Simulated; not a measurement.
KNi2S2:

```
Ni K S
1.0
    -1.89550    1.89550    6.41450
     1.89550   -1.89550    6.41450
     1.89550    1.89550   -6.41450
Ni K S
2 1 2
Direct
  0.25000 0.75000 0.50000
  0.75000 0.25000 0.50000
  0.00000 0.00000 0.00000
  0.64000 0.64000 0.00000
  0.36000 0.36000 0.00000
```

```yaml
Program: an electronic-structure code
Task: relaxation of cell and atoms
Functional: RPBE
Potentials_or_basis: built-in PAW
Cutoff: "420 eV (not typed: the program's choice for these potentials)"
k_mesh: 10 × 10 × 10
Occupations: fermi-dirac, width 0.05 eV
Spin: collinear spin, ferromagnetic start
Starting_moments: "[1.0, 1.0, 0.0, 0.0, 0.0] μB"
```

At the start: volume 18.44 Å³/atom.

Problem. Where does the relaxation end?

Solution. It ends after 8 steps and the volume is 19.71 Å³/atom (+6.9 %); space group I4/mmm (No. 139, to 0.05 Å); moment 1.74 μB per cell.

Step by step:
| step | energy change (eV) | largest force (eV/Å) | volume (Å³) |
| --- | --- | --- | --- |
| 1 | 0.0000 | 1.0787 | 92.19 |
| 2 | -0.1639 | 0.2992 | 98.04 |
| 3 | -0.1758 | 0.0827 | 98.13 |
| 4 | -0.1784 | 0.0355 | 98.01 |
| 5 | -0.1858 | 0.0339 | 98.02 |
| 6 | -0.1881 | 0.0315 | 98.36 |
| 7 | -0.1882 | 0.0062 | 98.55 |
| 8 | -0.1892 | 0.0061 | 98.55 |

Final structure:
```
CELL_PARAMETERS angstrom
-1.94096 1.94096 6.53985
1.94096 -1.94096 6.53985
1.94096 1.94096 -6.53985
ATOMIC_POSITIONS crystal
Ni 0.25000 0.75000 0.50000
Ni 0.75000 0.25000 0.50000
K 0.00000 0.00000 0.00000
S 0.65671 0.65671 0.00000
S 0.34329 0.34329 0.00000
```

Caveat: the plane-wave basis is chosen anew once the cell has moved, so the energies of steps on either side of that aren't comparable; the PAW data sets come from PBE, with cores solved anew for the run's functional, which leaves a small shift of forces and pressure.

Time and hardware: the RPBE cell relaxation behind this (5 atoms in its input) took 2.9 min of wall time on 2 threads of Intel Xeon Platinum 8488C (Sapphire Rapids), with a peak memory of 0.81 GiB. The command was `dft run input.yaml --threads 2 --pin off --max-ram 5632MiB --backend cpu --events-out ev --progress --plain --runs-dir out`. The host was shared, and the program was a development build.
